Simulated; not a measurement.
## BaSrO2, space group P4/mmm: band-curvature effective masses by finite differences, step by step

Program: an electronic-structure code through its Python package.

The cells in order, each with its output:

**Cell 1**
```python
import dft as az
from ase import Atoms
import numpy as np
```

**Cell 2**
```python
atoms = Atoms(
    ["Ba", "Sr", "O", "O"],
    scaled_positions=[
        (0.5, 0.5, 0.5),
        (0.0, 0.0, 0.0),
        (0.5, 0.5, 0.0),
        (0.0, 0.0, 0.5),
    ],
    cell=[
        (3.841857, 0.0, 0.0),
        (0.0, 3.841857, 0.0),
        (0.0, 0.0, 5.427798),
    ],
    pbc=True,
)
system = az.Crystal.from_ase(atoms)
```

**Cell 3**
```python
len(system.resolved().sites)
```
Output:
```text
4
```

**Cell 4**
```python
job = (
    system.calculation()
    .functional("pbesol", dispersion="d3bjatm")
    .kpoints(6, 6, 4, center="gamma")
    .occupations("fixed")
)
outcome = job.band_table().run()
r = outcome.report
```
Output:
```text
DeckWarning: basis.ecutwfc = 420 eV, auto-derived from the records' recommended cutoffs: set by Ba (normal level)
```

**Cell 5**
```python
r["n_electrons"]
```
Output:
```text
32.0
```

**Cell 6**
```python
r["mixing_algorithm"], r["preconditioner"], r["eigensolver"]
```
Output:
```text
('MSR1', 'Resta', 'band_cg')
```

**Cell 7**
```python
r["kpoints_frac"][:4]
```
Output:
```text
[[0.0, 0.0, 0.0], [0.0, 0.0, 0.25], [0.0, 0.0, -0.5], [0.0, 0.16666666666666666, 0.0]]
```

**Cell 8**
```python
levels = np.array(r["eigenvalues_ev"])
filled = round(r["n_electrons"] / 2)
edges = {"top filled band": (filled - 1, levels[:, filled - 1].argmax()), "lowest empty band": (filled, levels[:, filled].argmin())}
gap = levels[:, filled].min() - levels[:, filled - 1].max()
print(f"gap on the mesh {gap:.3f} eV")
if gap <= 0.05:
    print("no gap: band-edge masses have no meaning here")
    edges = {}
reciprocal = 2 * np.pi * np.linalg.inv(outcome.lattice.cell_ang).T
step = 0.01  # 1/A
```
Output:
```text
gap on the mesh 2.235 eV
```

**Cell 9**
```python
pairs = [(0, 1), (0, 2), (1, 2)]
moves = [sign * axis for axis in np.eye(3) for sign in (-1, 1)]
moves += [s1 * np.eye(3)[i] + s2 * np.eye(3)[j] for i, j in pairs for s1 in (1, -1) for s2 in (1, -1)]
for name, (band, index) in edges.items():
    together = int(np.sum(np.abs(levels[index] - levels[index, band]) < 2e-3))
    print(name, "at k =", np.round(r["kpoints_frac"][index], 4), f"E = {levels[index, band]:.4f} eV, degeneracy {together}")
    centre = np.array(r["kpoints_frac"][index]) @ reciprocal
    points = [centre] + [centre + step * move for move in moves]
    table = job.band_structure(points, intervals=1, cartesian=True).run().band_structure().channels[0].eigenvalues_ev
    if together > 1:
        level = np.flatnonzero(np.abs(levels[index] - levels[index, band]) < 2e-3)
        along = (table[1, level] + table[2, level] - 2 * table[0, level]) / step ** 2
        print("  degenerate level, no single mass tensor; masses of its branches along x:", np.round(7.61996 / along, 3), "m_e")
        continue
    e = table[:, band]
    hessian = np.diag((e[1:7:2] + e[2:7:2] - 2 * e[0]) / step ** 2)
    for (i, j), (pp, pm, mp, mm) in zip(pairs, e[7:].reshape(3, 4)):
        hessian[i, j] = hessian[j, i] = (pp - pm - mp + mm) / (4 * step ** 2)
    curvatures, axes = np.linalg.eigh(hessian)
    slope = (e[2:7:2] - e[1:7:2]) / (2 * step)
    print("  slope (eV A):", np.round(slope, 3) + 0.0, "" if np.abs(slope).max() < 0.05 else "- no extremum here, so these are local curvatures and no band-edge masses")
    for curvature, axis in zip(curvatures, axes.T):
        print(f"  principal mass {7.61996 / curvature:8.3f} m_e along", np.round(axis, 2) + 0.0)
```
Output:
```text
top filled band at k = [-0.5 -0.5  0. ] E = 7.9186 eV, degeneracy 2
  degenerate level, no single mass tensor; masses of its branches along x: [-0.628 -0.689] m_e
lowest empty band at k = [0. 0. 0.] E = 10.1534 eV, degeneracy 1
  slope (eV A): [0. 0. 0.]
  principal mass    1.241 m_e along [0. 0. 1.]
  principal mass    0.399 m_e along [-0.89 -0.45  0.  ]
  principal mass    0.399 m_e along [ 0.45 -0.89  0.  ]
```

Notes:
- Semilocal gaps usually lie well under measured ones.
- The computed bands are complete only to about 4.8 eV above the Fermi level.
- The structure comes from a database of computed cells and needn't be a stable or known phase.
- Levels are Kohn-Sham eigenvalues on this mesh, without spin-orbit coupling.
- Warnings are shown shortened and without file and line.
- The masses are finite-difference curvatures at extrema found on a coarse mesh, which needn't be the true band edges; a step that is long against the gap makes them too heavy. At a valence maximum the curvature is negative (the hole mass is its size); mixed signs mark a saddle. Spin-orbit coupling is left out, and light masses scale with the Kohn-Sham gap.
- Wall time of the script: 11 s on 1 thread of Intel(R) Xeon(R) Platinum 8175M CPU @ 2.50GHz (Skylake/Cascade Lake) (shared host), peak memory 0.46 GiB.
